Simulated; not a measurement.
This script makes an equation of state with a fit of ZrH2, space group I4/mmm with the program's Python interface.

The script, `eos_zrh2.py`:
```python
# -*- coding: utf-8 -*-
import dft as az
import numpy as np

vectors0 = np.array([
    [-1.753, 1.753, 2.2275],
    [1.753, -1.753, 2.2275],
    [1.753, 1.753, -2.2275],
])
sites = [
    ("Zr", (0.0, 0.0, 0.0)),
    ("H", (0.75, 0.25, 0.5)),
    ("H", (0.25, 0.75, 0.5)),
]


def build(cell):
    crystal = az.Crystal(lattice=az.Lattice.of(cell))
    for symbol, position in sites:
        crystal = crystal.atom(symbol, position)
    return crystal

volumes, energies, pressures = [], [], []
for scale in np.linspace(0.95, 1.07, 5):
    cell = vectors0 * scale ** (1 / 3)
    calculation = build(cell).calculation()
    calculation = calculation.functional("rpbe").basis(47 * az.Ry)
    calculation = calculation.occupations(az.OccupationsMethod.COLD, width=0.01).mixing("anderson", beta=0.3)
    calculation = calculation.scf(tolerance=1e-08, extra_bands=16, lower_state_search="light", self_checks="low")
    calculation = calculation.kpoints(9, 9, 9)
    calculation = calculation.stress()
    r = calculation.run(threads=1, pin="off").report
    volumes.append(abs(np.linalg.det(cell)) / len(sites))
    energies.append(r["free_energy_ev"] / len(sites))
    pressures.append(np.trace(r["stress_gpa"]) / 3)
    print(f"V = {volumes[-1]:8.4f} A^3/atom  F = {energies[-1]:.5f} eV/atom  P = {pressures[-1]:8.3f} GPa")

x = np.array(volumes) ** (-2 / 3)
poly = np.polynomial.Polynomial.fit(x, energies, 3).convert()
roots = poly.deriv().roots()
x0 = min((r.real for r in roots if abs(r.imag) < 1e-9 and poly.deriv(2)(r.real) > 0), key=lambda r: abs(r - x.mean()))
v0 = x0 ** -1.5
b0 = 4 / 9 * poly.deriv(2)(x0) * v0 ** (-7 / 3) * 160.21766
b1 = 4 + 2 / 3 * x0 * poly.deriv(3)(x0) / poly.deriv(2)(x0)
print(f"V0 = {v0:.4f} A^3/atom, B0 = {b0:.1f} GPa, dB/dP = {b1:.2f}")
```

Its results, one of them left out:

| V (Å³/atom) | F less the lowest row shown (meV/atom) |
| --- | --- |
| 8.670 | ? |
| 8.944 | 7.39 |
| 9.218 | 0.24 |
| 9.492 | 0.00 |
| 9.766 | 5.73 |

What is the missing energy at 8.670 Å³ an atom?

A third-order Birch-Murnaghan fit, E = E0 + (9 V0 B0 / 16) [(t - 1)³ B' + (t - 1)² (6 - 4t)] with t = (V0/V)^(2/3), through the 4 rows shown gives V0 = 9.364 Å³, B0 = 127.7 GPa, B' = 3.96 and E0 = -0.68 meV. At V = 8.670 Å³, t = 1.05262, and the fit extrapolates to 22.54 meV. The run gave 22.54 meV, a miss of 0.00 meV.

What to keep in mind:
- These settings explore the input space; cutoff and mesh may be short of convergence.
- Shape and fractional positions are held along the curve, so the bulk modulus is an upper value where they are free to relax, by a factor of two or more in layered or hydrogen-bonded cells.
- The mesh is modest for a metal, so energies can be off by several to tens of meV an atom and pressures by half a GPa or more; differences at equal mesh fare better.
- The program warned that this SCF threshold is loose for forces or stresses.
- Pressure is positive in compression.
- The starting cell is as deposited in a crystallographic database; the results hold for this polymorph, which needn't be the stable one.
- Cost: of the order of 14 core-seconds.

(A comment or docstring line of the script was reworded after the run, the code is as it ran.)
